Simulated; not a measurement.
# K2PdCl4: the cell at several levels of theory, part 2 of 2

Plane waves. The steps go on from the part before.

## (3) Relaxing with r2SCAN

The cell of step 2 is the starting point.

input.yaml

```yaml
crystal:
  lattice:
    - [7.1738430009, 0.0, 0.0]
    - [0.0, 7.1738430009, 0.0]
    - [0.0, 0.0, 4.2106402232]
  atoms:
    - { symbol: K, position: [0.0, 0.5, 0.5] }
    - { symbol: K, position: [0.5, 0.0, 0.5] }
    - { symbol: Pd, position: [0.0, 0.0, 0.0] }
    - { symbol: Cl, position: [0.2295570597, 0.2295570597, 0.0] }
    - { symbol: Cl, position: [0.7704429403, 0.2295570597, 0.0] }
    - { symbol: Cl, position: [0.7704429403, 0.7704429403, 0.0] }
    - { symbol: Cl, position: [0.2295570597, 0.7704429403, 0.0] }
kpoints:
  mp_grid: { grid: [4, 4, 6] }
hamiltonian:
  xc: r2scan
scf:
  occupations: { method: fermi_dirac, width: 0.02 }
relax:
  f_tol: 0.005
  cell: {}
```

Run with:

```console
$ dft run input.yaml --threads 2 --pin off --max-ram 29491MiB --backend cpu --events-out ev --progress --plain --runs-dir out
```

Log:

```text
Engine: dft, x86_64-unknown-linux-gnu
Pseudopotentials: kind: paw
Pseudopotential: K, paw, valence charge 9, recommended cutoff 500 eV (meta_gga), K.paw
Pseudopotential: Pd, paw, valence charge 18, recommended cutoff 500 eV (meta_gga), Pd.paw
Pseudopotential: Cl, paw, valence charge 7, recommended cutoff 500 eV (meta_gga), Cl.paw
Functional definition: r2SCAN
  parameter k0 = 0.174
  parameter k1 = 0.065
  parameter a1 = 4.9479
  exchange = r2scan_x(k0 = k0, k1 = k1, a1 = a1)
  correlation = r2scan_c
Crystal: 7 atoms, lattice volume = 216.696 Å³
Basis set: ecut = 500 eV, 5439 PW (Γ), exchange–correlation on 216×216×128 points (64 copies of the dense FFT grid, shifted against one another)
Bands: 39, of which v1, the nominal top of the filled ones, is band 32 counted from 1 (31 counted from 0)
Symmetry: 16 space group operations
Space group: P4/mmm (ITA 123), of the structure as read, at distance tolerance 6.0e-5 Å
k-points: 24 of 96
Non-local potential: K, projectors of the file, l = 0: 3, l = 1: 2, l = 2: 2
Non-local potential: Pd, projectors of the file, l = 0: 2, l = 1: 2, l = 2: 2, l = 3: 1
Non-local potential: Cl, projectors of the file, l = 0: 2, l = 1: 2, l = 2: 2
PAW form: soft (Blöchl's): semilocal exchange-correlation on the pseudo side does not see the compensation charge
PAW frozen core: K, regenerated for the run's functional (the file was generated under x = pbe(κ = 0.804, μ = 0.2195149727645171), c = pbe(β = 0.06672455060314922))
PAW frozen core: Pd, regenerated for the run's functional (the file was generated under x = pbe(κ = 0.804, μ = 0.2195149727645171), c = pbe(β = 0.06672455060314922))
PAW frozen core: Cl, regenerated for the run's functional (the file was generated under x = pbe(κ = 0.804, μ = 0.2195149727645171), c = pbe(β = 0.06672455060314922))
PAW one-centre angular grid: K, 302 points (default); XC on 160 Gauss nodes
PAW one-centre angular grid: Pd, 590 points (default); XC on 160 Gauss nodes
PAW one-centre angular grid: Cl, 302 points (default); XC on 160 Gauss nodes
Initial density: superposition of atomic densities (neutral atoms: chi_scale 0, normalization atom), corrected by the library's trained network
Initial wavefunctions: pseudopotential atomic-orbital guess
Functional: x = r2scan, c = r2scan; τ floored in thin density (d = 2e-4 eV/Å³)
SCF iter   1: F=—  HF=-14416.047207 eV  |F-HF|=—  |Δ(HF+E_count)|=         —  Δρ=5.42e-3  dr2=2.62e-2  dr2_τ=7.65e-2  ethr=1.77e-3  ⟨swp⟩=8.6  Hψ=4419  notcnv=0  defer=4
preconditioner: auto → Resta (q_TF=auto, 2.226 Å⁻¹)  ε∞=3.0  [insulator: Δε(μ)=1.754 eV  Ē_g=12.928 eV  σ=0.020 eV  W_gap=1.00  n_scr=38 (ndim 8)  ℏωp=18.2 eV  f_vac=0.168  D(μ)=0.00/eV (n_scr^D=0)  ε∞_Penn≈3.0]
SCF iter   2: F=—  HF=-14416.103485 eV  |F-HF|=—  |Δ(HF+E_count)|=   5.63e-2  Δρ=2.76e-3  dr2=6.02e-3  dr2_τ=5.44e-4  ethr=4.09e-5  ⟨swp⟩=3.2  Hψ=1949  notcnv=0  defer=55
SCF iter   3: F=—  HF=-14416.104051 eV  |F-HF|=—  |Δ(HF+E_count)|=   5.65e-4  Δρ=9.13e-4  dr2=1.82e-3  dr2_τ=1.46e-4  ethr=9.41e-6  ⟨swp⟩=2.2  Hψ=1769  notcnv=0  defer=31
automatic band count: iteration 3 solves 38 bands in place of 39: the levels show a gap, and the empty bands left out lie too high to hold charge; the band table lists the bands solved (type scf.n_extra_bands for more)
SCF iter   4: F=—  HF=-14416.103771 eV  |F-HF|=—  |Δ(HF+E_count)|=   2.79e-4  Δρ=2.63e-4  dr2=2.02e-4  dr2_τ=1.29e-5  ethr=2.84e-6  ⟨swp⟩=2.0  Hψ=1655  notcnv=0  defer=31
SCF iter   5: F=—  HF=-14416.103772 eV  |F-HF|=—  |Δ(HF+E_count)|=   5.21e-7  Δρ=8.07e-5  dr2=1.18e-5  dr2_τ=3.23e-6  ethr=3.15e-7  ⟨swp⟩=2.0  Hψ=1219  notcnv=0  defer=31
SCF iter   6: F=—  HF=-14416.104023 eV  |F-HF|=—  |Δ(HF+E_count)|=   2.51e-4  Δρ=2.54e-5  dr2=1.28e-6  dr2_τ=1.04e-7  ethr=1.85e-8  ⟨swp⟩=2.6  Hψ=1453  notcnv=0  defer=31
SCF iter   7: F=-14416.104025 eV  HF=-14416.104025 eV  |F-HF|=8.05e-8  |Δ(HF+E_count)|=   1.22e-6  Δρ=4.54e-6  dr2=6.30e-8  dr2_τ=4.96e-9  ethr=1.56e-10  ⟨swp⟩=3.1  Hψ=3826  notcnv=0
SCF 1 converged in 7 iterations: F = -14416.104025 eV  dr2 = 6.30e-8
relax step   1: F+E_penalty+E_count = -14416.10402459 eV  Δ(F+E_penalty+E_count) = +0.000e0 eV  max|allowed force component| = 5.888e-2 eV/Å  Δτ_max = 0.0000 Å  P = -0.894 GPa  Ω = 216.696 Å³  (7 SCF iters, dr2 threshold 1.00e-7 eV, accepted)
Crystal: 7 atoms, lattice volume = 210.490 Å³
Basis set: ecut = 500 eV, 5267 PW (Γ), exchange–correlation on 216×216×128 points (64 copies of the dense FFT grid, shifted against one another)
Initial density: handed on by an earlier stage of this run
Initial wavefunctions: those handed on with the density
iter 1 solved again at ethr=1.03e-5 eV; its pass at ethr=3.10e-3 eV (dr2=6.58e-3 eV) is discarded
SCF iter   1: F=—  HF=-14416.086269 eV  |F-HF|=—  |Δ(HF+E_count)|=         —  Δρ=1.47e-3  dr2=6.93e-3  dr2_τ=3.58e-2  ethr=1.03e-5  ⟨swp⟩=2.5  Hψ=4508  notcnv=0
automatic band count: iteration 1 solves 37 bands in place of 39: the levels show a gap, and the empty bands left out lie too high to hold charge; the band table lists the bands solved (type scf.n_extra_bands for more)
preconditioner: auto → Resta (q_TF=auto, 2.237 Å⁻¹)  ε∞=3.2  [insulator: Δε(μ)=1.786 eV  Ē_g=12.391 eV  σ=0.020 eV  W_gap=1.00  n_scr=38 (ndim 8)  ℏωp=18.5 eV  f_vac=0.157  D(μ)=0.00/eV (n_scr^D=0)  ε∞_Penn≈3.2]
SCF iter   2: F=—  HF=-14416.129226 eV  |F-HF|=—  |Δ(HF+E_count)|=   4.30e-2  Δρ=9.63e-4  dr2=2.37e-3  dr2_τ=1.74e-4  ethr=1.03e-5  ⟨swp⟩=3.7  Hψ=1908  notcnv=0
SCF iter   3: F=—  HF=-14416.128747 eV  |F-HF|=—  |Δ(HF+E_count)|=   4.78e-4  Δρ=4.53e-4  dr2=9.37e-4  dr2_τ=4.33e-5  ethr=3.71e-6  ⟨swp⟩=2.1  Hψ=1401  notcnv=0
SCF iter   4: F=—  HF=-14416.128485 eV  |F-HF|=—  |Δ(HF+E_count)|=   2.63e-4  Δρ=2.04e-4  dr2=1.25e-4  dr2_τ=9.41e-6  ethr=1.46e-6  ⟨swp⟩=2.0  Hψ=1512  notcnv=0
SCF iter   5: F=—  HF=-14416.128745 eV  |F-HF|=—  |Δ(HF+E_count)|=   2.61e-4  Δρ=7.81e-5  dr2=2.27e-5  dr2_τ=1.00e-6  ethr=1.96e-7  ⟨swp⟩=2.0  Hψ=1171  notcnv=0
SCF iter   6: F=—  HF=-14416.128758 eV  |F-HF|=—  |Δ(HF+E_count)|=   1.28e-5  Δρ=1.73e-5  dr2=1.45e-6  dr2_τ=6.14e-8  ethr=3.55e-8  ⟨swp⟩=2.3  Hψ=1465  notcnv=0
SCF iter   7: F=-14416.128761 eV  HF=-14416.128761 eV  |F-HF|=3.90e-7  |Δ(HF+E_count)|=   2.91e-6  Δρ=4.46e-6  dr2=1.27e-7  dr2_τ=2.57e-9  ethr=1.09e-9  ⟨swp⟩=4.2  Hψ=3126  notcnv=0
SCF 2 converged in 7 iterations: F = -14416.128761 eV  dr2 = 1.27e-7
relax step   2: F+E_penalty+E_count = -14416.12876146 eV  Δ(F+E_penalty+E_count) = -2.474e-2 eV  max|allowed force component| = 8.092e-3 eV/Å  Δτ_max = 0.0107 Å  P = -0.403 GPa  Ω = 210.490 Å³  energy of the carried Pulay correction = +1.181e-3 eV  (7 SCF iters, dr2 threshold 7.00e-7 eV, accepted)
Crystal: 7 atoms, lattice volume = 203.787 Å³
Basis set: ecut = 500 eV, 5211 PW (Γ), exchange–correlation on 216×216×128 points (64 copies of the dense FFT grid, shifted against one another)
iter 1 solved again at ethr=1.27e-5 eV; its pass at ethr=3.10e-3 eV (dr2=8.11e-3 eV) is discarded
SCF iter   1: F=—  HF=-14416.092977 eV  |F-HF|=—  |Δ(HF+E_count)|=         —  Δρ=1.75e-3  dr2=9.00e-3  dr2_τ=4.92e-2  ethr=1.27e-5  ⟨swp⟩=3.0  Hψ=5002  notcnv=0
automatic band count: iteration 1 solves 37 bands in place of 39: the levels show a gap, and the empty bands left out lie too high to hold charge; the band table lists the bands solved (type scf.n_extra_bands for more)
preconditioner: auto → Resta (q_TF=auto, 2.249 Å⁻¹)  ε∞=3.3  [insulator: Δε(μ)=1.753 eV  Ē_g=12.457 eV  σ=0.020 eV  W_gap=1.00  n_scr=38 (ndim 8)  ℏωp=18.8 eV  f_vac=0.145  D(μ)=0.00/eV (n_scr^D=0)  ε∞_Penn≈3.3]
SCF iter   2: F=—  HF=-14416.138430 eV  |F-HF|=—  |Δ(HF+E_count)|=   4.55e-2  Δρ=1.13e-3  dr2=3.10e-3  dr2_τ=2.26e-4  ethr=1.27e-5  ⟨swp⟩=3.8  Hψ=1925  notcnv=0
SCF iter   3: F=—  HF=-14416.137824 eV  |F-HF|=—  |Δ(HF+E_count)|=   6.06e-4  Δρ=5.41e-4  dr2=1.20e-3  dr2_τ=5.95e-5  ethr=4.84e-6  ⟨swp⟩=2.2  Hψ=1440  notcnv=0
SCF iter   4: F=—  HF=-14416.137512 eV  |F-HF|=—  |Δ(HF+E_count)|=   3.13e-4  Δρ=2.27e-4  dr2=1.41e-4  dr2_τ=1.04e-5  ethr=1.87e-6  ⟨swp⟩=2.1  Hψ=1525  notcnv=0
SCF iter   5: F=—  HF=-14416.137772 eV  |F-HF|=—  |Δ(HF+E_count)|=   2.60e-4  Δρ=9.04e-5  dr2=2.92e-5  dr2_τ=1.22e-6  ethr=2.20e-7  ⟨swp⟩=2.0  Hψ=1131  notcnv=0
SCF iter   6: F=—  HF=-14416.137787 eV  |F-HF|=—  |Δ(HF+E_count)|=   1.54e-5  Δρ=2.04e-5  dr2=1.76e-6  dr2_τ=7.42e-8  ethr=4.57e-8  ⟨swp⟩=2.5  Hψ=1578  notcnv=0
SCF iter   7: F=-14416.137791 eV  HF=-14416.137791 eV  |F-HF|=4.36e-7  |Δ(HF+E_count)|=   3.53e-6  Δρ=4.98e-6  dr2=1.51e-7  dr2_τ=3.40e-9  ethr=9.58e-10  ⟨swp⟩=4.2  Hψ=3147  notcnv=0
SCF 3 converged in 7 iterations: F = -14416.137791 eV  dr2 = 1.51e-7
relax step   3: F+E_penalty+E_count = -14416.13779132 eV  Δ(F+E_penalty+E_count) = -9.030e-3 eV  max|allowed force component| = 7.873e-4 eV/Å  Δτ_max = 0.0157 Å  P = +0.072 GPa  Ω = 203.787 Å³  energy of the carried Pulay correction = +2.496e-3 eV  (7 SCF iters, dr2 threshold 6.13e-7 eV, accepted)
Crystal: 7 atoms, lattice volume = 204.679 Å³
iter 1 solved again at ethr=2.36e-7 eV; its pass at ethr=3.10e-3 eV (dr2=1.51e-4 eV) is discarded
SCF iter   1: F=—  HF=-14416.135808 eV  |F-HF|=—  |Δ(HF+E_count)|=         —  Δρ=2.54e-4  dr2=1.34e-4  dr2_τ=1.40e-3  ethr=2.36e-7  ⟨swp⟩=3.0  Hψ=4435  notcnv=0
automatic band count: iteration 1 solves 37 bands in place of 39: the levels show a gap, and the empty bands left out lie too high to hold charge; the band table lists the bands solved (type scf.n_extra_bands for more)
preconditioner: auto → Resta (q_TF=auto, 2.248 Å⁻¹)  ε∞=3.3  [insulator: Δε(μ)=1.723 eV  Ē_g=12.385 eV  σ=0.020 eV  W_gap=1.00  n_scr=38 (ndim 8)  ℏωp=18.7 eV  f_vac=0.147  D(μ)=0.00/eV (n_scr^D=0)  ε∞_Penn≈3.3]
SCF iter   2: F=—  HF=-14416.137627 eV  |F-HF|=—  |Δ(HF+E_count)|=   1.82e-3  Δρ=1.67e-4  dr2=5.57e-5  dr2_τ=1.81e-6  ethr=2.09e-7  ⟨swp⟩=2.2  Hψ=1802  notcnv=0
SCF iter   3: F=—  HF=-14416.137621 eV  |F-HF|=—  |Δ(HF+E_count)|=   6.10e-6  Δρ=5.63e-5  dr2=1.11e-5  dr2_τ=6.95e-7  ethr=8.71e-8  ⟨swp⟩=2.7  Hψ=1745  notcnv=0
SCF iter   4: F=—  HF=-14416.137857 eV  |F-HF|=—  |Δ(HF+E_count)|=   2.36e-4  Δρ=3.70e-5  dr2=5.20e-6  dr2_τ=2.77e-7  ethr=1.73e-8  ⟨swp⟩=2.3  Hψ=1422  notcnv=0
SCF iter   5: F=—  HF=-14416.137857 eV  |F-HF|=—  |Δ(HF+E_count)|=   2.19e-7  Δρ=2.34e-5  dr2=1.17e-6  dr2_τ=9.53e-8  ethr=8.12e-9  ⟨swp⟩=2.0  Hψ=1257  notcnv=0
SCF iter   6: F=—  HF=-14416.137857 eV  |F-HF|=—  |Δ(HF+E_count)|=   1.74e-7  Δρ=5.30e-6  dr2=1.02e-7  dr2_τ=3.15e-9  ethr=1.83e-9  ⟨swp⟩=2.0  Hψ=1324  notcnv=0
SCF iter   7: F=-14416.137857 eV  HF=-14416.137857 eV  |F-HF|=1.11e-8  |Δ(HF+E_count)|=   9.46e-8  Δρ=9.31e-7  dr2=4.02e-9  dr2_τ=1.14e-10  ethr=3.40e-11  ⟨swp⟩=3.0  Hψ=3569  notcnv=0
SCF 4 converged in 7 iterations: F = -14416.137857 eV  dr2 = 4.02e-9
relax step   4: F+E_penalty+E_count = -14416.13785720 eV  Δ(F+E_penalty+E_count) = -6.587e-5 eV  max|allowed force component| = 1.650e-3 eV/Å  Δτ_max = 0.0041 Å  P = +0.007 GPa  Ω = 204.679 Å³  energy of the carried Pulay correction = +2.319e-3 eV  (7 SCF iters, dr2 threshold 2.18e-8 eV, accepted)
Basis set: ecut = 500 eV, 5211 PW (Γ), exchange–correlation on 216×216×120 points (64 copies of the dense FFT grid, shifted against one another)
Initial wavefunctions: pseudopotential atomic-orbital guess (no wavefunctions were taken with the density)
iter 1 solved again at ethr=2.88e-7 eV; its pass at ethr=3.10e-3 eV (dr2=1.84e-4 eV) is discarded
SCF iter   1: F=—  HF=-14416.135656 eV  |F-HF|=—  |Δ(HF+E_count)|=         —  Δρ=9.36e-5  dr2=2.10e-6  dr2_τ=1.46e-5  ethr=2.88e-7  ⟨swp⟩=3.6  Hψ=7050  notcnv=0
preconditioner: auto → Resta (q_TF=auto, 2.248 Å⁻¹)  ε∞=3.1  [insulator: Δε(μ)=1.725 eV  Ē_g=13.051 eV  σ=0.020 eV  W_gap=1.00  n_scr=38 (ndim 8)  ℏωp=18.7 eV  f_vac=0.147  D(μ)=0.00/eV (n_scr^D=0)  ε∞_Penn≈3.1]
SCF iter   2: F=—  HF=-14416.135808 eV  |F-HF|=—  |Δ(HF+E_count)|=   1.52e-4  Δρ=4.82e-5  dr2=7.02e-7  dr2_τ=6.93e-7  ethr=3.27e-9  ⟨swp⟩=2.0  Hψ=1704  notcnv=0
SCF iter   3: F=—  HF=-14416.135810 eV  |F-HF|=—  |Δ(HF+E_count)|=   1.58e-6  Δρ=1.72e-5  dr2=6.90e-7  dr2_τ=7.83e-8  ethr=1.10e-9  ⟨swp⟩=2.3  Hψ=1397  notcnv=0
SCF iter   4: F=—  HF=-14416.135809 eV  |F-HF|=—  |Δ(HF+E_count)|=   9.64e-8  Δρ=3.10e-6  dr2=4.85e-9  dr2_τ=3.27e-9  ethr=1.08e-9  ⟨swp⟩=2.5  Hψ=1606  notcnv=0
SCF iter   5: F=—  HF=-14416.135809 eV  |F-HF|=—  |Δ(HF+E_count)|=   9.35e-9  Δρ=4.28e-7  dr2=1.57e-10  dr2_τ=9.46e-11  ethr=7.58e-12  ⟨swp⟩=2.0  Hψ=1700  notcnv=0
SCF iter   6: F=-14416.135809 eV  HF=-14416.135809 eV  |F-HF|=8.00e-11  |Δ(HF+E_count)|=  4.40e-10  Δρ=5.94e-8  dr2=2.42e-11  dr2_τ=5.96e-13  ethr=1.00e-12  ⟨swp⟩=4.2  Hψ=3197  notcnv=0
SCF 5 converged in 6 iterations: F = -14416.135809 eV  dr2 = 2.42e-11
relax step   5: F+E_penalty+E_count = -14416.13580945 eV  Δ(F+E_penalty+E_count) = +2.048e-3 eV  max|allowed force component| = 1.720e-3 eV/Å  Δτ_max = 0.0000 Å  P = +0.002 GPa  Ω = 204.679 Å³  stress off target by 2.91e-2 GPa  SCF on the basis re-selected at this cell (its energy is not comparable with the rows above)  (6 SCF iters)
basis re-selected at this cell: Δ(F+E_penalty+E_count) = +2.048e-3 eV, ΔP = -0.005 GPa vs the last step (what re-selecting the basis moved, of the pressure what is left beyond the Pulay correction that the steps carried, after the strain that the cell walked since its last selection, with what the two solves' SCF thresholds leave and, on support functions, any second-order correction that the steps lacked; it is no measure of the basis error at this ecutwfc). The dense FFT grid was sized anew with the basis: this SCF ran on 54×54×30 points, the steps before it on 54×54×32, so part of this shift can come from that change (see relax.cell in the input reference). This SCF's stress stands 2.91e-2 GPa from its target on what of the cell is left free (relax.cell.stress_tol is 5.00e-2 GPa) and its largest allowed force component is 1.72e-3 eV/Å (relax.f_tol is 5.00e-3 eV/Å): within both
SCF converged after 6 iterations
Free energy (F): -14416.135809 eV
Harris-Foulkes:  -14416.135809 eV  (|F-HF|=8.00e-11)
Internal energy: -14416.135809 eV  (E = F + TS)
E sigma→0 (E₀):  -14416.135809 eV
Fermi energy:    3.183726 eV
--- Per-component energies (eV) ---
  E_band       = -774.247874
  E_kinetic    = 1665.447334
  E_local      = -6674.642674  (includes V_loc(G=0)·N_el)
  E_nonlocal   = 356.555422
  E_hartree    = 2666.296633
  E_xc         = -844.302300
  E_vxc        = -1143.666635  (∫ρ·V_xc dr)
  E_paw        = -8013.705741  (= ΣΔE_a)
  E_vpaw       = -378.572931  (= ΣTr[D̂ρ^β])
  E_aug_tail   = 0.000261  (compensation charges beyond the density's cutoff)
  E_vtau       = 68.038019  (kinetic-family band-sum trace: ∫τ·v_τ [+ j·A + Jᵃ·Aᵃ] dr)
  E_ewald      = -3570.394662
  E_core_change = -1.390084  (= ΣΔE_core)
  E_smearing   = -0.000000  (= −TS)
  E_closure    = -0.000000  (closes the sum)
  Σ components = -14416.135809   (vs F -14416.135809, Δ=0.00e0)
--- Forces (eV/Å), atoms counted from 1 ---
  atom   1  K      0.00000000     0.00000000     0.00000000
  atom   2  K      0.00000000     0.00000000     0.00000000
  atom   3  Pd    -0.00000000    -0.00000000     0.00000000
  atom   4  Cl     0.00172002     0.00172002     0.00000000
  atom   5  Cl    -0.00172002     0.00172002     0.00000000
  atom   6  Cl    -0.00172002    -0.00172002     0.00000000
  atom   7  Cl     0.00172002    -0.00172002     0.00000000
  max |Σ_I F_I| component: 1.73e-18 eV/Å
--- Stress (GPa, compression-positive) ---
        0.017430       0.000000       0.000000
        0.000000       0.017430       0.000000
        0.000000       0.000000      -0.029125
  P = ⅓ Tr σ = 0.0019 GPa (0.019 kbar)
--- Relaxed structure (4 steps of the walk, 4 accepted, 1 SCFs on fresh bases) ---
  F+E_penalty+E_count = -14416.13580945 eV   max|allowed force component| = 1.720e-3 eV/Å   (the final SCF, on the basis selected at the relaxed cell)
  cell:  # Å, volume = 204.6794 Å³
    - [7.073971569099142, 8.050875444063139e-34, 0.0]
    - [8.050875444063139e-34, 7.073971569099142, 0.0]
    - [0.0, 0.0, 4.090228314743561]
  atoms:
    - { symbol: K, position: [-2.331761464407061e-19, 0.5, 0.5] }
    - { symbol: K, position: [0.5, 6.908922857502403e-20, 0.5] }
    - { symbol: Pd, position: [-2.331761464407061e-19, 6.908922857502401e-20, 0.0] }
    - { symbol: Cl, position: [0.23175356193495103, 0.23175356193495103, 0.0] }
    - { symbol: Cl, position: [0.7682464380650491, 0.23175356193495103, 0.0] }
    - { symbol: Cl, position: [0.7682464380650491, 0.7682464380650491, 0.0] }
    - { symbol: Cl, position: [0.23175356193495103, 0.7682464380650491, 0.0] }
```

Run time: 44 s. Hardware: 2 threads of AMD EPYC 7R13 (Zen 3), shared host; peak memory 1.1 GiB.

The steps:

```csv
step,energy change (meV/atom),largest force (eV/Å),pressure (GPa),volume (Å³/atom)
1,0.0,0.0589,-0.89,30.957
2,-3.5,0.0081,-0.40,30.070
3,-4.8,0.0008,0.07,29.112
4,-4.8,0.0016,0.01,29.240
5,-4.5,0.0017,0.00,29.240
```

Step 5 solves the same cell on a plane-wave basis chosen anew, so the energy can jump there without a move.

The table lists every geometry solved, with passes on a fresh basis, whose energies don't compare exactly with the rows above.

```
                       before   after   change
                a (Å)   7.174   7.074  -1.39 %
                c (Å)   4.211   4.090  -2.86 %
     volume (Å³/atom)  30.957  29.240  -5.55 %
shortest distance (Å)   2.329   2.318  -0.45 %
          space group  P4/mmm  P4/mmm     same
```

## (4) The cells side by side

What follows sums up all 2 parts.

```
 level  a (Å)  c (Å)  volume (Å³/atom)  space group  SCF geometries
   PBE  7.174  4.211            30.957       P4/mmm               5
r2SCAN  7.074  4.090            29.240       P4/mmm               5
```

In words: From the start to the first minimum the volume moved by +7.6 %. r2SCAN gives the smallest cell and PBE the largest; they differ by 5.9 % in volume, a mean of 1.9 % in length.
